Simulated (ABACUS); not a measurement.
LaS under changes of volume

One of the cells (25.077 Å³/atom); the others are scaled copies at fixed shape and fractional positions:

```
La S
1.0
     0.00000    2.92700    2.92700
     2.92700    0.00000    2.92700
     2.92700    2.92700    0.00000
La S
1 1
Cartesian
  0.0000 0.0000 0.0000
  2.9270 2.9270 2.9270
```

```yaml
Program: ABACUS 3.10.1
Functional: PBE
Potentials_or_basis: PseudoDojo NC SR 0.4.1 PBE standard
Cutoff: 1510 eV
Density_cutoff: 6041 eV
Basis: plane waves
k_mesh: 8 × 8 × 8
Occupations: fermi-dirac, width 0.05 eV
Spin: no spin polarisation
```

```tsv
volume (Å³/atom)	energy over the lowest point (meV/atom)	pressure (GPa)
23.572	38.55	7.2
24.074	?	?
24.575	7.31	2.9
25.077	0.98	1.1
25.578	0.00	-0.5
26.080	3.82	-1.9
26.581	11.94	-3.2
```

**Question.** What does the run at 24.074 Å³/atom give?

**Answer.** Energy over the lowest point 19.60 meV/atom; pressure 5.0 GPa.

Worked out: A Birch-Murnaghan fit of order 3 (a polynomial in V^(-2/3)) to the other rows has its minimum at 25.42 Å³/atom with B0 = V·E''(V) = 80 GPa and B' = 4.5. It gives 19.59 meV/atom at 24.074 Å³/atom, against the run's 19.60, and -dE/dV = 4.9 GPa, against 5.0.

Energies are extrapolated to zero smearing.

Time and hardware: 7 timed runs behind this (PBE equation of state; inputs of 2 atoms) took 21 to 23 s of wall time each (median 22 s), on 4 MPI ranks of Intel Xeon Platinum 8488C (Sapphire Rapids). Launch command: `OMP_NUM_THREADS=1 mpirun -np 4 abacus > log`. The hosts were shared with other jobs.
